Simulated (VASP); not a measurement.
The system is TaSe2.

```xyz
3
Lattice="3.5098 0.0000 0.0000 -1.7549 3.0396 0.0000 0.0000 0.0000 6.5996" Properties=species:S:1:pos:R:3 pbc="T T T"
Ta    0.0000    0.0000    0.0000
Se    1.7549    1.0132    4.9721
Se    0.0000    2.0264    1.6275
```

The cell is a database's computed one.

```yaml
Program: VASP 6.6.1
Task: relaxation of cell and atoms
Functional: optB86b-vdW
Potentials_or_basis: VASP PAW PBE potentials, release 64 (Ta_pv, Se)
Cutoff: 600 eV
k_mesh: 12 × 12 × 6
Occupations: methfessel-paxton, width 0.1 eV
Spin: no spin polarisation
```

At the start: pressure -0.2 GPa; volume 23.47 Å³/atom.

Task: Where does the relaxation end?

Result: Over 22 steps the energy falls by 13.3 meV/atom and the volume is 21.83 Å³/atom (-7.0 %); space group P-3m1 (No. 164, to 0.05 Å).

Step by step:
| step | energy change (eV) | largest force (eV/Å) | pressure (GPa) | volume (Å³) |
| --- | --- | --- | --- | --- |
| 1 | 0.0000 | 0.3648 | -0.19 | 70.41 |
| 2 | -0.0125 | 0.0759 | -1.02 | 70.12 |
| 3 | -0.0130 | 0.0097 | -1.23 | 70.05 |
| 4 | -0.0174 | 0.1944 | 0.65 | 68.30 |
| 5 | -0.0179 | 0.1479 | 0.19 | 68.73 |
| 6 | -0.0214 | 0.1232 | 0.11 | 68.36 |
| 7 | -0.0298 | 0.0480 | 0.05 | 67.28 |
| 8 | -0.0360 | 0.1077 | 0.10 | 65.12 |
| 9 | -0.0385 | 0.0204 | 0.53 | 64.69 |
| 10 | -0.0389 | 0.0121 | 0.42 | 64.81 |
| 11 | -0.0381 | 0.1415 | -0.84 | 65.56 |
| 12 | -0.0393 | 0.0586 | -0.03 | 65.07 |
| 13 | -0.0396 | 0.0156 | 0.05 | 65.18 |
| 14 | -0.0396 | 0.0115 | 0.07 | 65.19 |
| 15 | -0.0397 | 0.0217 | -0.06 | 65.35 |
| 16 | -0.0397 | 0.0325 | -0.20 | 65.50 |
| 17 | -0.0397 | 0.0293 | -0.21 | 65.52 |
| 18 | -0.0398 | 0.0187 | -0.17 | 65.57 |
| 19 | -0.0399 | 0.0024 | -0.09 | 65.68 |
| 20 | -0.0399 | 0.0050 | -0.06 | 65.64 |
| 21 | -0.0399 | 0.0137 | 0.05 | 65.52 |
| 22 | -0.0399 | 0.0057 | 0.04 | 65.50 |

Final structure:
```cif
data_structure
_symmetry_space_group_name_H-M 'P 1'
_symmetry_Int_Tables_number 1
_cell_length_a 3.4672
_cell_length_b 3.4672
_cell_length_c 6.2917
_cell_angle_alpha 90.000
_cell_angle_beta 90.000
_cell_angle_gamma 120.000
_cell_volume 65.50
loop_
_atom_site_label
_atom_site_type_symbol
_atom_site_fract_x
_atom_site_fract_y
_atom_site_fract_z
_atom_site_occupancy
Ta1 Ta 0.00000 0.00000 0.00000 1
Se1 Se 0.66667 0.33333 0.73503 1
Se2 Se 0.33333 0.66667 0.26497 1
```

Caveat: the PAW data sets were made with another functional, which shifts forces and pressure a little.

Time and hardware: the optB86b-vdW cell relaxation behind this (3 atoms in its input) took 21 min (wall time) on one MPI rank of Intel Xeon Platinum 8488C (Sapphire Rapids). Launch command: `mpirun -np 1 vasp_std > vasp.out`. The host was shared with other jobs, which can slow a run.
